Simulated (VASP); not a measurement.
ZrO2:

```
Zr O
1.0
     5.26000    0.00000    0.00000
     0.00000    5.06800    0.00000
     0.00000    0.00000    5.07700
Zr O
4 8
Cartesian
  2.7878 3.7148 1.2692
  2.4722 1.3532 3.8077
  0.1578 1.3532 1.2692
  5.1022 3.7148 3.8077
  3.8345 2.3465 2.5385
  1.4255 2.7215 0.0000
  1.2045 2.7215 2.5385
  4.0555 2.3465 0.0000
  4.5289 4.7234 2.0003
  0.7311 0.3446 4.5388
  1.8989 0.3446 2.0003
  3.3611 4.7234 4.5388
```

Measurements of this composition are mostly on another form, of space group No. 14.

Base run:

| Property | Result |
| --- | --- |
| Program | VASP 6.6.1 |
| Functional | RPBE |
| Potentials or basis | VASP PAW PBE potentials, release 64 (Zr_sv, O) |
| Cutoff | 520 eV |
| k mesh | 4 × 4 × 4 |
| Occupations | fermi-dirac, width 0.05 eV |
| Spin | no spin polarisation |

Its results: band gap on the k mesh 3.91 eV, indirect (least direct gap 4.04 eV); pressure 11.0 GPa; largest force 0.248 eV/Å.

Task: The run is repeated on the same cell with these changes: functional from RPBE to revPBE. What comes out?

Result: Band gap on the k mesh 3.90 eV, indirect (least direct gap 4.03 eV); pressure 9.8 GPa; largest force 0.243 eV/Å.

Caveats: the PAW data sets were made with another functional, which shifts forces and pressure a little.

Not every run made on this cell is shown here.

Wall-clock times with 12 atoms in the input: RPBE band structure, 15 min; revPBE band structure, 18 min. They ran on one MPI rank of Intel Xeon Platinum 8488C (Sapphire Rapids). Launch command: `mpirun -np 1 vasp_std > vasp.out`. Each time covers all that its run computed. The hosts were shared with other jobs, which can slow a run.
